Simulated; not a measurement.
# Stress against strain in BN

```yaml
crystal:
  lattice:
    - [2.50399, 0.00000, 0.00000]
    - [-1.25200, 2.16852, 0.00000]
    - [0.00000, 0.00000, 6.66120]
  atoms:
    - { symbol: B, position: [0.33333, 0.66667, 0.25000] }
    - { symbol: B, position: [0.66667, 0.33333, 0.75000] }
    - { symbol: N, position: [0.33333, 0.66667, 0.75000] }
    - { symbol: N, position: [0.66667, 0.33333, 0.25000] }
```

Atom numbers follow the list: B1, B2, N3, N4.

The cell is COD entry 9008997, as deposited and not checked against the literature; nothing was relaxed.

These are results of DFT, PBEsol, all-electron LAPW, scalar-relativistic, not measurements.

The runs use a Γ-centred 11×11×4 k mesh, Fermi–Dirac smearing of 0.02 eV, basis error target 1 meV/atom, no spin polarisation.

The strain is applied along the Cartesian axes of the cell as listed (the other components stay zero). Fractional coordinates are held (clamped ions).

σ is the change of stress from the unstrained cell, whose pressure is 0.41 GPa (positive in compression); in σ tension is positive, so slopes are stress–strain coefficients at that pressure.

Only quantities that a quadratic follows smoothly over the whole series are listed; rougher ones are left out.

| εzz | σzz (GPa) | σxx (GPa) |
| --- | --- | --- |
| -0.0300 | -0.83 | -0.08 |
| -0.0200 | -0.51 | -0.05 |
| 0.0000 | 0.00 | 0.00 |
| 0.0100 | 0.21 | 0.02 |
| 0.0200 | 0.39 | 0.04 |
| 0.0300 | 0.54 | 0.06 |

Problem. Fit the series and read off the stiffness at zero strain.

Solution. Least-squares fits y = p0 + p1 x + p2 x² to the rows give σzz (GPa): p1 = 22.7, p2 = -160; σxx (GPa): p1 = 2.3, p2 = -10. So C33 = 23 GPa and C13 = 2 GPa, for these axes.

Problem. One run, at εzz = -0.0100, is withheld. Predict its row.

Solution. The fits give -0.24, -0.03; the run gave -0.24, -0.02.

Timing: 7 timed runs behind this (inputs of 4 atoms) took 14 to 28 s of wall time each (median 14 s), on one thread of Arm Neoverse V2 or Intel Xeon Platinum 8488C (Sapphire Rapids). Launch command: `dft run input.yaml --threads 1 --pin off --max-ram 6144MiB --backend cpu --events-out ev --progress --plain --runs-dir out`. The hosts were shared, so the times are rough. The program was a development build.
